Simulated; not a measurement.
# Mo2C (P-3m1): further runs, part 3 of 3

The steps go on from the part before.

## (6) Projected density of states, r2SCAN+U

input.yaml

```yaml
crystal:
  lattice:
    - [3.0560497016, 0.0, 0.0]
    - [-1.5280248508, 2.6466166768, 0.0]
    - [0.0, 0.0, 4.63895685]
  atoms:
    - { symbol: Mo, position: [0.6666666667, 0.3333333333, 0.75023157] }
    - { symbol: Mo, position: [0.3333333333, 0.6666666667, 0.24976843] }
    - { symbol: C, position: [0.0, 0.0, 0.5] }
hamiltonian:
  xc: r2scan
  pseudopotentials: { kind: paw }
  hubbard: { sites: [{ species: Mo, l: d, u_eff: 4.0 }] }
kpoints:
  mp_grid: { grid: [10, 10, 6] }
scf:
  occupations: { method: fermi_dirac, width: 0.05 }
  n_extra_bands: 7
output:
  forces: true
  stress: true
  eigenvalues: true
  dos: { projected: true, de: 0.05, nscf_kmesh: { grid: [15, 15, 9] } }
```

Potentials or basis: built-in PAW.

The run is started by

```sh
dft run input.yaml --threads 2 --pin off --max-ram 5632MiB --backend cpu --events-out ev --progress --plain --runs-dir out
```

It took 11 s on 2 threads of Arm Neoverse V1, shared host; peak memory 0.51 GiB.

The run converged. Its results:

- Free energy: -10177.1171 eV
- Pressure: 0.0 GPa
- Largest force: 0.067 eV/Å
- Band gap on the k mesh: none (metal or under the smearing width)
- Density of states at the Fermi level: 1.38 states/eV per cell

Forces on the atoms (eV/Å):
```
Mo   0.000  0.000  0.067
Mo   0.000  0.000 -0.067
C    0.000  0.000  0.000
```

Stress tensor (GPa, compression positive):
```
-0.25  0.00  0.00
 0.00 -0.25  0.00
 0.00  0.00  0.40
```

Levels at points of the mesh, in eV from the Fermi level:
| k point | band 13 | band 14 | band 15 | band 16 | band 17 | band 18 | band 19 | band 20 |
| --- | --- | --- | --- | --- | --- | --- | --- | --- |
| (0.00, 0.00, 0.00) | -2.81 | -1.47 | -1.47 | -1.27 | -1.04 | -1.04 | 0.71 | 0.71 |
| (0.00, 0.00, -0.50) | -2.74 | -2.19 | -1.97 | -1.97 | 0.45 | 0.45 | 1.51 | 1.51 |
| (0.00, -0.50, 0.00) | -4.88 | -2.97 | -1.45 | 1.36 | 1.78 | 2.63 | 2.80 | 3.05 |
| (0.00, -0.50, -0.50) | -3.62 | -2.13 | -1.74 | -0.69 | 0.72 | 1.74 | 2.24 | 2.72 |

States per cell in windows of 0.5 eV (zero at the Fermi level; states under -8 eV left out):
```tsv
from (eV)	total	Mo 4d	C 2p	Mo 5s	C 2s	Mo 4p	Mo 4s
-8.0	0.06	0.02	0.02	0.01	0.00	0.00	0.00
-7.5	0.97	0.40	0.41	0.11	0.00	0.01	0.02
-7.0	0.98	0.42	0.44	0.09	0.00	0.02	0.02
-6.5	0.81	0.38	0.36	0.04	0.00	0.01	0.01
-6.0	2.19	1.10	1.01	0.03	0.00	0.04	0.00
-5.5	0.99	0.49	0.48	0.00	0.00	0.02	0.00
-5.0	0.08	0.08	0.00	0.00	0.00	0.00	0.00
-4.5	0.34	0.33	0.01	0.00	0.00	0.00	0.00
-4.0	0.68	0.63	0.01	0.02	0.00	0.00	0.00
-3.5	1.41	1.19	0.04	0.12	0.02	0.02	0.00
-3.0	1.48	1.15	0.09	0.14	0.03	0.02	0.00
-2.5	1.14	0.91	0.07	0.10	0.02	0.01	0.00
-2.0	0.94	0.72	0.05	0.10	0.03	0.01	0.00
-1.5	0.66	0.60	0.02	0.02	0.01	0.00	0.00
-1.0	0.62	0.58	0.03	0.00	0.00	0.00	0.00
-0.5	0.62	0.58	0.03	0.00	0.00	0.00	0.00
0.0	0.86	0.78	0.05	0.01	0.00	0.00	0.00
0.5	1.16	1.03	0.08	0.02	0.01	0.00	0.00
1.0	1.41	1.27	0.09	0.02	0.01	0.00	0.00
1.5	1.72	1.55	0.11	0.03	0.01	0.00	0.00
2.0	1.27	1.07	0.12	0.04	0.01	0.00	0.00
2.5	1.12	0.85	0.17	0.05	0.01	0.00	0.00
3.0	0.64	0.43	0.14	0.03	0.02	0.00	0.00
3.5	0.60	0.35	0.15	0.01	0.05	0.00	0.00
4.0	0.94	0.49	0.30	0.03	0.07	0.00	0.00
4.5	0.60	0.31	0.20	0.01	0.03	0.00	0.00
5.0	0.73	0.36	0.26	0.02	0.05	0.00	0.00
5.5	0.70	0.35	0.22	0.02	0.07	0.00	0.00
6.0	0.52	0.24	0.17	0.04	0.05	0.00	0.00
6.5	0.48	0.20	0.15	0.06	0.05	0.00	0.00
7.0	0.28	0.08	0.05	0.08	0.04	0.00	0.00
7.5	0.40	0.07	0.03	0.18	0.03	0.00	0.01
```

Eigenvalues of the final occupation matrices:
```tsv
site	spin	trace	eigenvalues
site 1	1	2.55	0.46 0.46 0.50 0.57 0.57
site 2	1	2.55	0.46 0.46 0.50 0.57 0.57
```

Caveat: U without spin polarisation on a metal has little footing; the PAW data sets come from PBE, with cores solved anew for the run's functional, which leaves a small shift of forces and pressure; the U is typed as a test and isn't derived for this compound; the density of states is complete only up to the lowest level of the last band computed.

## (7) Overview

```tsv
level	U	hubbard projectors	double counting	gap on the mesh (eV)	pressure (GPa)	largest force (eV/Å)
r2SCAN	-	-	-	none	-0.3	0.05
r2SCAN+U	Mo d U = 1 eV	ortho-atomic (the default)	fll (the default)	none	-0.3	0.06
r2SCAN+U	Mo d U = 2 eV	ortho-atomic (the default)	fll (the default)	none	-0.3	0.07
r2SCAN+U	Mo d U = 3 eV	ortho-atomic (the default)	fll (the default)	none	-0.2	0.07
r2SCAN+U	Mo d U = 4 eV	ortho-atomic (the default)	fll (the default)	none	0.0	0.07
```

Alike in all rows: task projected density of states; potentials or basis built-in PAW; no spin polarisation; cell as given; k mesh 10 × 10 × 6; cutoff (eV) 500; smearing fermi-dirac 0.05 eV.

Every run on the cell as given and a fine mesh finds a metal.

Caveats: the PAW data sets come from PBE, with cores solved anew for the run's functional, which leaves a small shift of forces and pressure; the density of states is complete only up to the lowest level of the last band computed; U without spin polarisation on a metal has little footing (some runs); the U is typed as a test and isn't derived for this compound (some runs).

Absolute energies hang on the potentials; compare differences alone.
